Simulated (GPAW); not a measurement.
Crystal: PtS2.

```xyz
3
Lattice="3.5432 0.0000 0.0000 -1.7716 3.0685 0.0000 0.0000 0.0000 5.0388" Properties=species:S:1:pos:R:3 pbc="T T T"
Pt    0.0000    0.0000    0.0000
S     1.7716    1.0228    3.8950
S     0.0000    2.0457    1.1438
```

```yaml
Program: GPAW 26.7.0
Task: relaxation of cell and atoms
Functional: BP86
Potentials_or_basis: PAW data sets generated in the run's folder for this functional
Cutoff: 600 eV
Basis: pw
k_mesh: 6 × 6 × 4
Occupations: fermi-dirac, width 0.05 eV
Spin: no spin polarisation
```

At the start: pressure 12.5 GPa; volume 18.26 Å³/atom.

Problem. How do energy, volume and symmetry change on relaxing?

Solution. Over 13 steps the energy falls by 76.6 meV/atom and the volume is 24.30 Å³/atom (+33.1 %); space group P-3m1 (No. 164, to 0.05 Å).

The path:
```csv
step,energy change (eV),largest force (eV/Å),pressure (GPa),volume (Å³)
1,0.0000,1.3793,12.54,54.78
2,-0.1138,0.7966,7.43,55.91
3,-0.1822,0.0321,1.00,57.65
4,-0.1835,0.0479,0.34,57.88
5,-0.1840,0.0725,0.13,58.00
6,-0.1864,0.1367,-0.45,58.48
7,-0.1907,0.1987,-1.06,59.34
8,-0.2002,0.2453,-1.59,61.22
9,-0.2158,0.1922,-1.34,64.62
10,-0.2265,0.0114,-0.13,68.52
11,-0.2277,0.0467,0.26,69.97
12,-0.2280,0.0378,0.21,70.35
13,-0.2299,0.0050,0.08,72.91
```

Final structure:
```cif
data_structure
_symmetry_space_group_name_H-M 'P 1'
_symmetry_Int_Tables_number 1
_cell_length_a 3.5828
_cell_length_b 3.5828
_cell_length_c 6.5591
_cell_angle_alpha 90.000
_cell_angle_beta 90.000
_cell_angle_gamma 120.000
_cell_volume 72.91
loop_
_atom_site_label
_atom_site_type_symbol
_atom_site_fract_x
_atom_site_fract_y
_atom_site_fract_z
_atom_site_occupancy
Pt1 Pt 0.00000 0.00000 0.00000 1
S1 S 0.66667 0.33333 0.81223 1
S2 S 0.33333 0.66667 0.18777 1
```

Caveat: the real-space grid changes only in steps as the cell moves; the volume moved by over 15 % at a fixed basis, so the end points are rough; the volume moved by +33 % from the deposited cell, more than functionals usually miss.

Time and hardware: the BP86 cell relaxation behind this (3 atoms in its input) needed 5.3 min (wall time) on one thread of Arm Neoverse V2. The host was shared with other jobs.
